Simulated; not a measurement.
# Ta2Co: pressure against volume

Ta2Co, I4/mcm, a = 6.127 Å, c = 4.979 Å. The structure is a Materials Project entry; whether it is the stable form wasn't checked. The program: PBE, PAW, 420 eV, Γ-centred 10×10×10 mesh on 6 atoms, Gaussian smearing 0.10 eV; no spin polarisation. Shape and atoms are relaxed at each volume; pressure is positive in compression.

```
V (Å³/atom) P (GPa)
     13.707    36.86
     14.174    25.43
     14.642    15.63
     15.109     7.23
     15.576     0.02
     16.044    -6.18
     16.511        ?
     17.134   -17.42
```

Question: Take V0 = 15.576 Å³/atom, count pressures from its P0 = 0.02 GPa, fit the third-order Birch–Murnaghan form to the other rows, and predict the missing pressure.

Answer: With the Eulerian strain f = ½[(V0/V)^(2/3) − 1] and y = (P − P0)/[3f(1 + 2f)^(5/2)], the form is the line y = B0 + 1.5 B0 (B0′ − 4) f. Rows (f, y): 0.04448, 223.1; 0.03245, 223.0; 0.02104, 223.1; 0.01025, 222.9; -0.00977, 222.2; -0.03079, 221.3. Means f = 0.01128, y = 222.60; Σ(Δf)² = 0.003860, ΣΔfΔy = 0.09275; the slope is their ratio. y = 222.3 + 24.03 f GPa, so B0 = 222.3 GPa and B0′ = 4 + 2 × (24.03)/(3 × 222.3) = 4.07. At V = 16.511, f = -0.01906, y = 221.84 and P = -11.49 GPa. The run gave -11.49 GPa, the same to the digits shown.

Spin–orbit coupling is left out, which can shift energies with elements as heavy as these.

Cost: 8 runs of about 10 core-minutes in all, on Intel Xeon Platinum 8488C (Sapphire Rapids) (shared hosts).